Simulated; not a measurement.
Input and command of a plane-wave DFT calculation:

```yaml
crystal:
  lattice:
    - [-5.1489337285, 5.1489337285, 5.1489337285]
    - [5.1489337285, -5.1489337285, 5.1489337285]
    - [5.1489337285, 5.1489337285, -5.1489337285]
  atoms:
    - { symbol: Li, position: [0.5, 0.483410874, -0.016589126], spin: 0.143 }
    - { symbol: Li, position: [0.5, 0.75, 0.75] }
    - { symbol: Li, position: [0.5, 0.016589126, 0.516589126], spin: 0.143 }
    - { symbol: Li, position: [0.75, 0.25, 0.0] }
    - { symbol: Li, position: [0.5, 0.25, 0.25] }
    - { symbol: Li, position: [0.75, 0.5, 0.75] }
    - { symbol: Li, position: [0.766589126, 0.75, 0.516589126], spin: 0.143 }
    - { symbol: Li, position: [0.0, 0.0, 0.0] }
    - { symbol: Li, position: [0.766589126, 0.016589126, 0.25], spin: 0.143 }
    - { symbol: Li, position: [0.0, 0.25, 0.75] }
    - { symbol: Li, position: [0.0, 0.5, 0.5] }
    - { symbol: Li, position: [0.233410874, 0.75, -0.016589126], spin: 0.143 }
    - { symbol: Li, position: [0.0, 0.75, 0.25] }
    - { symbol: Li, position: [0.25, 0.0, 0.75] }
    - { symbol: Li, position: [0.25, 0.25, 0.5] }
    - { symbol: Li, position: [0.233410874, 0.483410874, 0.25], spin: 0.143 }
    - { symbol: I, position: [0.5, 0.75, 0.25], spin: 0.143 }
    - { symbol: Cl, position: [0.5, 0.0039316648, -0.0039316648] }
    - { symbol: Cl, position: [0.5, 0.25, 0.75] }
    - { symbol: Cl, position: [0.7539316648, 0.4960683352, 0.25] }
    - { symbol: Cl, position: [0.5, 0.4960683352, 0.5039316648] }
    - { symbol: Cl, position: [0.7539316648, 0.75, -0.0039316648] }
    - { symbol: Cl, position: [0.7539316648, 0.0039316648, 0.7578633296] }
    - { symbol: Cl, position: [0.0, 0.25, 0.25] }
    - { symbol: Cl, position: [0.7539316648, 0.2578633296, 0.5039316648] }
    - { symbol: Cl, position: [-0.0078633296, 0.4960683352, -0.0039316648] }
    - { symbol: Cl, position: [0.0, 0.75, 0.75] }
    - { symbol: Cl, position: [0.2460683352, 0.0039316648, 0.25] }
    - { symbol: Cl, position: [0.0078633296, 0.0039316648, 0.5039316648] }
    - { symbol: Cl, position: [0.2460683352, 0.2421366704, -0.0039316648] }
    - { symbol: Cl, position: [0.2460683352, 0.4960683352, 0.7421366704] }
    - { symbol: Cl, position: [0.2460683352, 0.75, 0.5039316648] }
  host:
    lattice:
      - [0.0, 2.5744668643, 2.5744668643]
      - [2.5744668643, 0.0, 2.5744668643]
      - [2.5744668643, 2.5744668643, 0.0]
    atoms:
      - { symbol: Li, position: [0.0, 0.0, 0.0] }
      - { symbol: Cl, position: [0.5, 0.5, 0.5] }
total_charge: -1
basis:
  ecutwfc: 420
  xc_grid: 2
kpoints:
  mp_grid: { grid: [2, 2, 2], shift: [0.5, 0.5, 0.5] }
hamiltonian:
  xc: pbe
scf:
  occupations: { method: gaussian, width: 0.01 }
output:
  forces: true
  stress: false
  eigenvalues: true
  populations: true
  charged_corrections:
    defect_position: [0.5, 0.75, 0.25]
    epsilon: [[15.4229, 0.0, 0.0], [0.0, 15.4229, 0.0], [0.0, 0.0, 15.4229]]
  write_density: true
  write_potential: true
  elf: true
  volumetric_format: npy
magnetization:
  spin_polarized: true
relax:
  adjacent_minimum: "off"
  f_tol: 0.025
  max_steps: 45
```

```bash
dft run input.yaml --threads 4 --pin off --max-ram 6144MiB --backend cpu --events-out ev --progress --plain --runs-dir out
```

Processor: Arm Neoverse V2, 4 threads, on a host shared with other jobs.

Q: How long does it run, and how much memory does it take?

A: About 30 s on 4 threads of Arm Neoverse V2, with other jobs on the host, peak memory 1.6 GiB. It solves 119 bands at 2 k points (the mesh reduced by the symmetry that the task leaves, which can be less than the crystal's) with about 10761 plane waves, in 20 SCF iterations over 2 ionic steps.
